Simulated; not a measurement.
Sensitivity of the gradients in Na₂BeF₄ to the input

Cell: a computed structure from the Materials Project (it need not be an observed phase), taken as it stands.

```cif
data_Na2BeF4
_symmetry_space_group_name_H-M 'P2_1/c'
_symmetry_Int_Tables_number 14
_cell_length_a 5.5045
_cell_length_b 7.9140
_cell_length_c 8.7309
_cell_angle_alpha 90.000
_cell_angle_beta 118.389
_cell_angle_gamma 90.000
loop_
_atom_site_label
_atom_site_type_symbol
_atom_site_symmetry_multiplicity
_atom_site_Wyckoff_symbol
_atom_site_fract_x
_atom_site_fract_y
_atom_site_fract_z
Na1 Na 4 e 0.5858 0.3429 0.3726
Na5 Na 4 e 0.8532 0.4863 0.1332
Be Be 4 e 0.2456 0.3046 0.5374
F13 F 4 e 0.5134 0.8184 0.4324
F17 F 4 e 0.7880 0.9356 0.1032
F21 F 4 e 0.6737 0.8943 0.7891
F25 F 4 e 0.0193 0.6949 0.0222
```

One atom of each set is listed.

Reference run. Method: Kohn–Sham DFT, PBE, plane waves and PAW, scalar-relativistic, 420 eV cutoff, Γ-centred 5×3×3 k-points, Fermi–Dirac smearing 0.02 eV.

Q: The input is changed as follows: `scf.eigensolver.kind`: not typed → davidson; `basis.precision`: not typed → f64; `hamiltonian.xc`: pbe → lda. What happens to V_zz (10²¹ V/m²) and η?

A: 

| site | V_zz reference | η reference | V_zz changed | η changed |
| --- | --- | --- | --- | --- |
| Na1 | 0.60 | 0.58 | 0.55 | 0.62 |
| Na5 | -0.51 | 0.89 | -0.46 | 0.95 |
| Be | 0.075 | 0.78 | 0.075 | 0.75 |
| F13 | 5.42 | 0.12 | 5.29 | 0.14 |
| F17 | 5.30 | 0.09 | 5.09 | 0.08 |
| F21 | 5.00 | 0.33 | 4.86 | 0.37 |
| F25 | 5.23 | 0.15 | 5.10 | 0.19 |

The largest change of V_zz is on F17, from 5.30 to 5.09. In per cent, |V_zz| changes by -9 to -8 on Na, -4 to -2 on F (all sites that start above 0.5). At these positions the changed run has forces up to 0.3 eV/Å, so its atoms aren't at their own equilibrium. SCF iterations: 6 and 8.

Time and hardware: of two timed runs behind this (inputs of 28 atoms), the shorter needed 28 s of wall time and the longer 40 s, on one thread of Intel Xeon 6975P-C (Granite Rapids). Launch command: `dft run input.yaml --threads 1 --pin off --max-ram 2560MiB --backend cpu --events-out ev --progress --plain --runs-dir out`. The hosts were shared with other jobs. The program was a development build.
